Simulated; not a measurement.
Rough cost of magnetic runs on EuSi (Cmcm), 2 threads of Arm Neoverse V1, on a shared host.

```yaml
crystal:
  lattice:
    - [2.30182, -5.54670, 0.00000]
    - [2.30182, 5.54670, 0.00000]
    - [0.00000, 0.00000, 3.94655]
  atoms:
    - { symbol: Eu, position: [0.14181, 0.85819, 0.75000] }
    - { symbol: Eu, position: [0.85819, 0.14181, 0.25000] }
    - { symbol: Si, position: [0.43493, 0.56507, 0.75000] }
    - { symbol: Si, position: [0.56507, 0.43493, 0.25000] }
```

```json
{"run": "PAW: total moment held at 15.66 μB", "functional, mesh": "PBE, 7×7×7", "k points solved": "64", "bands": "35", "iterations": "12", "wall time (s)": "24", "peak memory (GiB)": "0.64"}
{"run": "PAW: total moment held at 17.79 μB", "functional, mesh": "PBE, 7×7×7", "k points solved": "64", "bands": "36", "iterations": "12", "wall time (s)": "26", "peak memory (GiB)": "0.65"}
{"run": "PAW: free moments from the typed start", "functional, mesh": "PBE, 7×7×7", "k points solved": "64", "bands": "34", "iterations": "13", "wall time (s)": "27", "peak memory (GiB)": "0.64"}
{"run": "LAPW: field of 1000 T on the spins", "functional, mesh": "PBE, 7×7×7", "k points solved": "64", "bands": "55", "iterations": "21", "wall time (s)": "110", "peak memory (GiB)": "1"}
{"run": "LAPW: field of 500 T on the spins", "functional, mesh": "PBE, 7×7×7", "k points solved": "64", "bands": "55", "iterations": "22", "wall time (s)": "110", "peak memory (GiB)": "1"}
{"run": "LAPW: total moment held at 21.35 μB", "functional, mesh": "PBE, 7×7×7", "k points solved": "64", "bands": "60", "iterations": "11", "wall time (s)": "76", "peak memory (GiB)": "1.1"}
{"run": "PAW: total moment held at 21.35 μB", "functional, mesh": "PBE, 7×7×7", "k points solved": "64", "bands": "39", "iterations": "11", "wall time (s)": "26", "peak memory (GiB)": "0.66"}
{"run": "PAW: field of 500 T on the spins", "functional, mesh": "PBE, 7×7×7", "k points solved": "64", "bands": "34", "iterations": "18", "wall time (s)": "30", "peak memory (GiB)": "0.62"}
{"run": "PAW: total moment held at 0 μB", "functional, mesh": "PBE, 7×7×7", "k points solved": "172", "bands": "26", "iterations": "130", "wall time (s)": "1600", "peak memory (GiB)": "2.9"}
```

**Question.** Roughly how much dearer is an iteration by LAPW than by PAW among the runs with the first row's mesh and spin treatment (collinear)?

**Answer.** About 2.4 times (medians of wall time over iterations; times from a shared host are rough).

Runs with the default search for lower states can spend part of their time in further cycles.

The program warned that a lower magnetic state may exist. Without U a semilocal functional puts the f levels too near the Fermi level, which can change moments and the order of magnetic states; site and cell moments are spin moments. Spin–orbit coupling is left out although heavy atoms are present. In at least one run the program's final test of stability wasn't made or came to no verdict. With open f shells a run can end in a state that isn't the lowest. The state reached may lie above the lowest one, so it isn't offered as the ground state.
